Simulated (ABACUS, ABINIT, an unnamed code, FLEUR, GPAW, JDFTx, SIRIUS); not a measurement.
# One calculation of RbAu, 7 ways

```
Au Rb
1.0
     4.09800    0.00000    0.00000
     0.00000    4.09800    0.00000
     0.00000    0.00000    4.09800
Au Rb
1 1
Cartesian
  0.0019 0.0037 -0.0042
  2.0444 2.0572 2.0105
```

Atoms were shifted at random by some hundredths of an Å from the given cell, which wasn't relaxed again for these runs.

Alike in all runs: task single point; functional PBEsol; k mesh 7 × 7 × 7; occupations fermi-dirac, width 0.05 eV; no spin polarisation; no spin-orbit coupling. Pressure is positive in compression and, in plane waves, holds the error of the finite cutoff.

```json
{"program and potentials": "JDFTx, PseudoDojo-SR-PBEsol-0.4.1-standard with smoothed tails", "plane-wave cutoff (eV)": "1034", "notes": "14 valence electrons an atom on average", "pressure (GPa)": "-0.80", "energy over the undisturbed cell (meV/atom)": "0.29"}
{"program and potentials": "ABACUS, PseudoDojo NC SR 0.4.1 PBEsol standard, plane waves", "plane-wave cutoff (eV)": "1034", "notes": "14 valence electrons an atom on average", "pressure (GPa)": "-0.82", "energy over the undisturbed cell (meV/atom)": "0.29"}
{"program and potentials": "ABINIT, PseudoDojo NC SR PBEsol v0.4.1 standard", "plane-wave cutoff (eV)": "1034", "notes": "14 valence electrons an atom on average", "pressure (GPa)": "-0.80", "energy over the undisturbed cell (meV/atom)": "0.29"}
{"program and potentials": "FLEUR, all-electron, FLAPW", "plane-wave cutoff (eV)": "-", "notes": "-", "pressure (GPa)": "-", "energy over the undisturbed cell (meV/atom)": "0.29"}
{"program and potentials": "SIRIUS, PseudoDojo 0.4.1 PBEsol standard (scalar relativistic)", "plane-wave cutoff (eV)": "1054", "notes": "14 valence electrons an atom on average", "pressure (GPa)": "-0.80", "energy over the undisturbed cell (meV/atom)": "-"}
{"program and potentials": "unnamed code, all-electron LAPW, scalar-relativistic", "plane-wave cutoff (eV)": "-", "notes": "-", "pressure (GPa)": "-0.79", "energy over the undisturbed cell (meV/atom)": "-"}
{"program and potentials": "GPAW, PAW data sets generated for this functional", "plane-wave cutoff (eV)": "600", "notes": "10 valence electrons an atom on average; this data set often lies off other programs", "pressure (GPa)": "-0.73", "energy over the undisturbed cell (meV/atom)": "0.29"}
```

Force on atom 1 (Au), eV/Å:

| program and potentials | x | y | z |
| --- | --- | --- | --- |
| JDFTx, PseudoDojo-SR-PBEsol-0.4.1-standard with smoothed tails | -0.006 | 0.004 | -0.032 |
| ABACUS, PseudoDojo NC SR 0.4.1 PBEsol standard, plane waves | -0.006 | 0.004 | -0.031 |
| ABINIT, PseudoDojo NC SR PBEsol v0.4.1 standard | -0.006 | 0.004 | -0.032 |
| FLEUR, all-electron, FLAPW | -0.006 | 0.004 | -0.032 |
| SIRIUS, PseudoDojo 0.4.1 PBEsol standard (scalar relativistic) | -0.006 | 0.004 | -0.032 |
| unnamed code, all-electron LAPW, scalar-relativistic | -0.006 | 0.004 | -0.032 |
| GPAW, PAW data sets generated for this functional | -0.006 | 0.004 | -0.033 |

The pressure spans -0.82 (ABACUS, PseudoDojo NC SR 0.4.1 PBEsol standard, plane waves) to -0.73 GPa (GPAW, PAW data sets generated for this functional), with all-electron results at -0.79.

Differences between rows come from potentials, basis sets and numerical settings, since the functional is the same but for its coding. Runs on potential files found faulty are left out.

Wall-clock times with 2 atoms in the input: PBEsol single point in the unnamed code, 74 s on one thread. The times give a sense of scale. The hosts were shared, so the times are rough. The unnamed code was a development build.
